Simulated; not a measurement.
AgI, DFT, PBE, PAW with the program's default frozen-core files, scalar-relativistic, run on 1 thread of Intel(R) Xeon(R) Platinum 8259CL CPU @ 2.50GHz (Skylake/Cascade Lake) on a shared host.

The cell is COD entry 1509386, as deposited and not checked against the literature; nothing was relaxed. The listed cell was then made from it by scaling, straining or moving an atom.

Command: `dft run input.yaml --threads 1 --pin off --max-ram 3072MiB --backend cpu --events-out ev --progress --plain --runs-dir out`

```yaml
crystal:
  lattice:
    - [0.030335, 3.0486675, 3.0486675]
    - [3.0486675, 0.030335, 3.0486675]
    - [3.0486675, 3.0486675, 0.030335]
  atoms:
    - { symbol: Ag, position: [0.0, 0.0, 0.0] }
    - { symbol: I, position: [0.5, 0.5, 0.5] }
kpoints:
  mp_grid: { grid: [8, 8, 8] }
scf:
  occupations: { method: fermi_dirac, width: 0.02 }
hamiltonian:
  xc: pbe
  pseudopotentials: { kind: paw }
output:
  forces: true
  stress: true
  eigenvalues: true
  efg: { contact_densities: true }
```

(1) How large is the problem that the program sets up?

(2) About how long does it take, and how much memory does it use?

(3) And the same cell and mesh by crystal-made all-electron datasets, asked for forces, stress, eigenvalues, efg, on the same hardware?

## Answers

(1) 65 irreducible k-points, 1079 plane waves at Γ, 22 bands.

(2) 6.2 s of wall time for 6 SCF iterations, with a peak of 0.46 GiB. Times on shared machines scatter by tens of per cent.

(3) 11 s, peak memory 0.56 GiB.
